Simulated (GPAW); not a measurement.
Runs of GPAW 26.7.0 on LiH. The structure is cubic, space group Fm-3m (No. 225). The conventional cell has a = 4.074 Å, b = 4.074 Å, c = 4.074 Å, α = 90.00°, β = 90.00°, γ = 90.00°. Li (site symmetry m-3m) has 6 H at 2.04 Å as nearest neighbours. H (site symmetry m-3m) is surrounded by 6 Li at 2.04 Å. 

```tsv
cell	target pressure	gap on the mesh (eV)	pressure (GPa)
relaxed to 20 GPa	20 GPa	(a)	20.0
relaxed to 5 GPa	5 GPa	2.85	4.9
relaxed to 2 GPa	2 GPa	(b)	2.4
relaxed to 30 GPa	30 GPa	2.52	29.9
relaxed	-	2.93	0.1
relaxed to 10 GPa	10 GPa	2.78	9.8
```

Alike in all rows: task relaxation of cell and atoms; level PBEsol; potentials or basis PAW data sets generated in the run's folder for this functional, pw; no spin polarisation; k mesh 11 × 11 × 11; cutoff (eV) 800; smearing fermi-dirac 0.05 eV.

Task: Estimate the missing entries.

Result: (a) 2.64; (b) 2.89.

Caveats: the real-space grid changes only in steps as the cell moves; an odd mesh through Γ misses points on the zone boundary, where band edges often lie.

Run times: 6 timed runs behind this (PBEsol cell relaxation; inputs of 2 atoms) needed 15 to 26 s of wall time each (median 21 s), on one thread of Arm Neoverse V2. The hosts were shared, so the times are rough.
